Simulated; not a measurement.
# Debugging a calculation of C

The input below was meant for crystalline C, with PBE, plane waves and PAW.

```yaml
crystal:
  lattice:
    - [1.22804797, -2.12706182, 0.0]
    - [1.22804797, 2.12706182, 0.0]
    - [0.0, 0.0, 7.17326776]
  atoms:
    - { symbol: C, position: [0.08337946, 0.91662054, 0.7531376] }
    - { symbol: C, position: [0.58337946, 0.41662054, 0.2468624] }
    - { symbol: C, position: [0.91662054, 0.08337946, 0.2468624] }
    - { symbol: C, position: [0.41662054, 0.58337946, 0.7531376] }
basis:
  ecutwfc: 420
kpoints:
  mp_grid: { grid: [18, 18, 6] }
hamiltonian:
  xc: pbe
scf:
  occupations: { method: gaussian, width: 0.1 }
  max_iter: 3
output:
  forces: true
  stress: true
  eigenvalues: true
```

Command:

```bash
dft run input.yaml --threads 1 --pin off --max-ram 2560MiB --backend cpu --events-out ev --progress --plain --runs-dir out
```

From the log (HF is the Harris–Foulkes energy, dr2 the density residual in eV):

```text
Pseudopotential: C, paw, valence charge 4, recommended cutoff 420 eV (normal)
Crystal: 4 atoms, lattice volume = 37.475 Å³
Basis set: ecut = 420 eV, 713 PW (Γ), exchange–correlation on 36×36×96 points (8 copies of the dense FFT grid, shifted against one another)
Bands: 12, of which v1, the nominal top of the filled ones, is band 8 counted from 1 (7 counted from 0)
Symmetry: 8 space group operations
Space group: Cmme (ITA 67), of the structure as read, at distance tolerance 3.3e-5 Å
k-points: 364 of 1944
Initial density: superposition of atomic densities, corrected by the library's trained network
SCF iter   1: HF=-1003.744225 eV  Δρ=3.05e-3  dr2=4.08e-3
SCF iter   2: HF=-1003.743938 eV  Δρ=1.82e-3  dr2=1.87e-3
SCF iter   3: HF=-1003.743539 eV  Δρ=2.58e-4  dr2=1.89e-5
Error: did not converge after 3 iterations: dr2 = 1.89e-5 (threshold 1.00e-7), under the density mixer `msr1`, which `scf.mixing.algorithm: auto` chose by the deck's other keys (type `scf.mixing.algorithm: msr1` to keep it); raise `scf.max_iter`, which need not help a stalled SCF …
```

**Question.** Why did this happen?

**Answer.** The fault is too few SCF iterations allowed. The limit came before the density residual met its threshold. The cure is a higher or no limit.

The change to the input:

```diff
 scf:
-  max_iter: 3
```

Result of the mended run: a pressure of 3.75 GPa, a largest force of 0.026 eV/Å, a gap on the mesh of 0.02 eV.

Time of the mended run: 9.6 s on 1 thread of Intel(R) Xeon(R) Platinum 8259CL CPU @ 2.50GHz (Skylake/Cascade Lake), with other jobs on the host, peak memory 0.46 GiB.

This form isn't the element's structure at ambient conditions.